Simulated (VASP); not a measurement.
The system is Al2O3.

```
Al O
1.0
     2.39880    1.38495    4.46271
    -2.39880    1.38495    4.46271
     0.00000   -2.76990    4.46271
Al O
4 6
Direct
  0.69320 0.69320 0.69320
  0.30680 0.30680 0.30680
  0.50000 0.50000 0.50000
  0.00000 0.00000 0.00000
  0.10797 0.39604 0.72036
  0.27964 0.89203 0.60396
  0.60396 0.27964 0.89203
  0.39604 0.72036 0.10797
  0.72036 0.10797 0.39604
  0.89203 0.60396 0.27964
```

Measurements of this composition are mostly on another form, of space group No. 167.

```yaml
Program: VASP 6.6.1
Task: relaxation of cell and atoms
Functional: optPBE-vdW
Potentials_or_basis: VASP PAW PBE potentials, release 64 (Al, O)
Cutoff: 600 eV
k_mesh: 7 × 7 × 7
Occupations: fermi-dirac, width 0.05 eV
Spin: no spin polarisation
```

At the start: pressure 8.2 GPa; volume 8.90 Å³/atom.

Q: How do energy, volume and symmetry change on relaxing?

A: Over 7 steps the energy falls by 8.1 meV/atom and the volume is 9.21 Å³/atom (+3.5 %); space group R-3 (No. 148, to 0.05 Å).

Step by step:
```csv
step,energy change (eV),largest force (eV/Å),pressure (GPa),volume (Å³)
1,0.0000,0.2773,8.20,88.96
2,-0.0009,0.4339,-7.00,94.95
3,-0.0786,0.1305,0.10,91.89
4,-0.0786,0.1308,0.25,91.83
5,-0.0809,0.0377,0.11,92.01
6,-0.0809,0.0348,0.10,92.01
7,-0.0811,0.0130,-0.10,92.10
```

Final structure:
```yaml
crystal:
  lattice:
    - [2.42731, 1.40141, 4.51237]
    - [-2.42731, 1.40141, 4.51237]
    - [0.00000, -2.80282, 4.51237]
  atoms:
    - { symbol: Al, position: [0.69406, 0.69406, 0.69406] }
    - { symbol: Al, position: [0.30594, 0.30594, 0.30594] }
    - { symbol: Al, position: [0.50000, 0.50000, 0.50000] }
    - { symbol: Al, position: [0.00000, 0.00000, 0.00000] }
    - { symbol: O, position: [0.10764, 0.39640, 0.72090] }
    - { symbol: O, position: [0.27910, 0.89236, 0.60360] }
    - { symbol: O, position: [0.60360, 0.27910, 0.89236] }
    - { symbol: O, position: [0.39640, 0.72090, 0.10764] }
    - { symbol: O, position: [0.72090, 0.10764, 0.39640] }
    - { symbol: O, position: [0.89236, 0.60360, 0.27910] }
```

Caveat: the PAW data sets were made with another functional, which shifts forces and pressure a little.

Time and hardware: the optPBE-vdW cell relaxation behind this (10 atoms in its input) took 19 min of wall time on one MPI rank of Intel Xeon 6975P-C (Granite Rapids). The command was `mpirun -np 1 vasp_std > vasp.out`. The host was shared with other jobs.
